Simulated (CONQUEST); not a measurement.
The system is Sr3SnO.

```
Sn Sr O
1.0
     5.12000    0.00000    0.00000
     0.00000    5.12000    0.00000
     0.00000    0.00000    5.12000
Sn Sr O
1 3 1
Direct
  0.00000 0.00000 0.00000
  0.00000 0.50000 0.50000
  0.50000 0.00000 0.50000
  0.50000 0.50000 0.00000
  0.50000 0.50000 0.50000
```

* Program: CONQUEST 1.3
* Task: single point
* Functional: PBE
* Potentials or basis: PseudoDojo NC PBE, DZ, grid cutoff 150 Ha
* k mesh: 5 × 5 × 5
* Occupations: fermi-dirac, width 0.05 eV
* Spin: no spin polarisation

On this cell: pressure 5.0 GPa; largest force zero by symmetry; band gap on the k mesh 0.34 eV, direct.

The same run follows on a disturbed copy (atoms moved at random, drawn with an rms of 0.05 Å):

```xyz
5
Lattice="5.1200 0.0000 0.0000 0.0000 5.1200 0.0000 0.0000 0.0000 5.1200" Properties=species:S:1:pos:R:3 pbc="T T T"
Sn    5.0320    0.0156    0.0029
Sr    5.1133    2.5893    2.5185
Sr    2.5535    5.0862    2.5583
Sr    2.5659    2.5427    5.1164
O     2.5616    2.5867    2.5398
```

Q: What changes?

A: The energy moves by +7.9 meV/atom; pressure 5.1 GPa; largest force 0.574 eV/Å; band gap on the k mesh 0.36 eV, direct.

Forces on the atoms (eV/Å):
```
Sn   0.407 -0.058 -0.099
Sr   0.016 -0.223  0.197
Sr  -0.127  0.558  0.032
Sr  -0.181 -0.026 -0.205
O   -0.123 -0.292  0.094
```

Stress tensor (GPa, compression positive):
```
 5.09 -0.04  0.01
-0.04  5.27  0.00
 0.01  0.00  5.06
```

The forces don't sum to zero, so they hold noise of the program's grid.

Caveats: the atomic basis is small; spin-orbit coupling is left out, which moves the levels of the heavy elements; an odd mesh through Γ misses points on the zone boundary, where band edges often lie; the basis of atomic orbitals isn't converged, which shifts pressures, moduli and gaps.

Of two timed runs behind this (PBE single point), the shorter needed 34 s of wall time and the longer 35 s, on one thread of Intel Xeon 6975P-C (Granite Rapids). Launch command: `Conquest`. The hosts were shared with other jobs.
